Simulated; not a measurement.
SrMg2:

```
Sr Mg
1.0
     5.48487    0.00000    0.00000
     0.00000    1.92051    9.55339
     0.00000   -1.92051    9.55339
Sr Mg
2 4
Direct
  0.50000 0.79202 0.79202
  0.50000 0.10036 0.10036
  0.50000 0.44375 0.44375
  0.00000 0.66820 0.66820
  0.00000 0.34880 0.34880
  0.00000 0.98021 0.98021
```

The cell comes from a database or a generator and needn't be the stable form of this composition.

* Program: an electronic-structure code
* Task: single point
* Functional: PBE
* Potentials or basis: built-in PAW
* Cutoff: 420 eV (not typed: the program's choice for these potentials)
* k mesh: 5 × 7 × 7
* Occupations: fermi-dirac, width 0.05 eV
* Spin: no spin polarisation

On this cell: pressure 0.1 GPa; largest force 0.077 eV/Å; band gap on the k mesh none (metal or under the smearing width).

The same run follows on a disturbed copy (atoms moved at random, drawn with an rms of 0.05 Å):

```
CELL_PARAMETERS angstrom
5.48487 0.00000 0.00000
0.00000 1.92051 9.55339
0.00000 -1.92051 9.55339
ATOMIC_POSITIONS crystal
Sr 0.49917 0.78670 0.79605
Sr 0.49775 0.10468 0.09442
Mg 0.49955 0.44614 0.44172
Mg 0.99903 0.66137 0.66956
Mg 0.00315 0.34620 0.34869
Mg 0.00294 0.97693 0.98405
```

What does the disturbed cell give?

The energy (extrapolated to zero smearing) moves by +1.6 meV/atom; pressure 0.1 GPa; largest force 0.112 eV/Å; band gap on the k mesh none (metal or under the smearing width).

Forces on the atoms (eV/Å):
```
Sr   0.044  0.038 -0.074
Sr   0.037 -0.041  0.081
Mg   0.025 -0.018 -0.084
Mg  -0.007  0.037  0.097
Mg  -0.057 -0.018  0.084
Mg  -0.042  0.002 -0.104
```

Stress tensor (GPa, compression positive):
```
 0.02  0.00  0.00
 0.00  0.44  0.02
 0.00  0.02 -0.15
```

Time and hardware: of two timed runs behind this (PBE single point; inputs of 6 atoms), the shorter took 20 s of wall time and the longer 53 s, on 2 threads of Intel Xeon at 2.5 GHz (Skylake/Cascade Lake). Launch command: `dft run input.yaml --threads 2 --pin off --max-ram 5120MiB --backend cpu --events-out ev --progress --plain --runs-dir out`. The hosts were shared, and the program was a development build.
